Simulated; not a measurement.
Relaxed (101) slab cut from Ca2AsI (space group R-3m (No. 166)); the slab's formula is Ca2AsI, its outer planes As (top) and Ca (bottom):

```xyz
12
Lattice="4.3996 0.0000 0.0000 -2.1998 7.6107 0.0000 0.0000 0.0000 25.2595" Properties=species:S:1:pos:R:3 pbc="T T T"
Ca    2.1998    5.9668    7.6965
I     2.1998    0.8323    8.0926
Ca    0.0000    3.1082    9.3708
As    2.1998    4.7772   10.2008
Ca    0.0000    6.4447   11.3437
I     0.0000    1.2596   11.9687
Ca    2.1998    3.7645   13.1389
As    0.0000    5.4061   13.9667
Ca    2.1998    7.0441   15.1616
I     2.1998    1.8600   15.7295
Ca    0.0000    4.2227   16.7784
As    2.1998    5.7755   17.6800
```

All numbers below come from an electronic-structure code, DFT PBE, scalar-relativistic, plane waves, PAW. Plane waves to 420 eV, a k mesh through Γ of 6×4×1 on the computed 12-atom cell and Gaussian smearing (0.05 eV); no spin polarisation. A dipole correction removes the field between periodic images along c.

The potential is the smooth part; its values at the atoms depend on the PAW datasets.

Problem. How does the plane-averaged electrostatic potential energy of an electron run along c, counted from the Fermi level?

Solution.
| z (Å) | V (eV) |
| --- | --- |
| 2.81 | 2.90 |
| 3.09 | 2.89 |
| 3.37 | 2.89 |
| 3.65 | 2.89 |
| 3.93 | 2.88 |
| 4.21 | 2.87 |
| 4.49 | 2.85 |
| 4.77 | 2.82 |
| 5.05 | 2.77 |
| 5.33 | 2.70 |
| 5.61 | 2.58 |
| 5.89 | 2.39 |
| 6.17 | 2.08 |
| 6.46 | 1.59 |
| 6.74 | 0.74 |
| 7.02 | -0.92 |
| 7.30 | -3.48 |
| 7.58 | -5.30 |
| 7.86 | -5.38 |
| 8.14 | -4.47 |
| 8.42 | -3.74 |
| 8.70 | -3.57 |
| 8.98 | -3.55 |
| 9.26 | -3.68 |
| 9.54 | -3.88 |
| 9.82 | -2.90 |
| 10.10 | -1.55 |
| 10.38 | -1.27 |
| 10.67 | -2.21 |
| 10.95 | -3.51 |
| 11.23 | -4.64 |
| 11.51 | -4.81 |
| 11.79 | -3.71 |
| 12.07 | -2.65 |
| 12.35 | -2.63 |
| 12.63 | -3.11 |
| 12.91 | -3.24 |
| 13.19 | -3.37 |
| 13.47 | -2.81 |
| 13.75 | -1.32 |
| 14.03 | -0.41 |
| 14.31 | -0.81 |
| 14.59 | -2.00 |
| 14.88 | -3.36 |
| 15.16 | -4.30 |
| 15.44 | -3.88 |
| 15.72 | -2.76 |
| 16.00 | -2.42 |
| 16.28 | -2.95 |
| 16.56 | -3.09 |
| 16.84 | -2.74 |
| 17.12 | -1.96 |
| 17.40 | -0.21 |
| 17.68 | 1.30 |
| 17.96 | 1.90 |
| 18.24 | 2.37 |
| 18.52 | 3.45 |
| 18.80 | 4.40 |
| 19.08 | 4.84 |
| 19.37 | 5.05 |
| 19.65 | 5.16 |
| 19.93 | 5.21 |
| 20.21 | 5.24 |
| 20.49 | 5.25 |
| 20.77 | 5.26 |
| 21.05 | 5.26 |
| 21.33 | 5.26 |
| 21.61 | 5.26 |
| 21.89 | 5.26 |
| 22.17 | 5.26 |
| 22.45 | 5.26 |

The vacuum level lies 5.26 eV (top face) and 2.90 eV (bottom face) above the Fermi level.

Spin-orbit coupling is left out, which matters for the bands of heavy elements. Charge leaks into the vacuum, so work functions can be off.

Wall times: PBE cell relaxation (4 atoms), 85 s on one thread of Intel Xeon at 2.5 GHz (Skylake/Cascade Lake); PBE relaxation (12 atoms), 15 min on one thread (processor not recorded). Each time covers all that its run computed. Some hosts were shared, and the program was a development build.
